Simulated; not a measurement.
**ThPb3: the effect of functional**

Crystal: ThPb3.

```
Th Pb
1.0
     4.85500    0.00000    0.00000
     0.00000    4.85500    0.00000
     0.00000    0.00000    4.85500
Th Pb
1 3
Cartesian
  0.0000 0.0000 0.0000
  2.4275 2.4275 0.0000
  2.4275 0.0000 2.4275
  0.0000 2.4275 2.4275
```

Alike in all runs:

```yaml
Program: an electronic-structure code
Task: band structure
Potentials_or_basis: all-electron LAPW, scalar-relativistic
Cutoff: 149 eV (chosen from the basis error)
Basis_error_allowed: 0.002 eV/atom
k_mesh: 6 × 6 × 6
Occupations: fermi-dirac, width 0.05 eV
Spin: no spin polarisation
```

Question: One run gave: pressure 1.6 GPa. Which functional did it use?
A. LDA
B. r2SCAN
C. PBEsol

Answer: B.

```tsv
functional	pressure (GPa)
PBEsol	-0.9
LDA	-2.6
r2SCAN	1.6
```

Run times: 3 timed runs behind this (inputs of 4 atoms) took 18 to 24 s of wall time each, on 4 threads of Intel Xeon Platinum 8375C (Ice Lake). The hosts were shared, so the times are rough. The program was a development build.
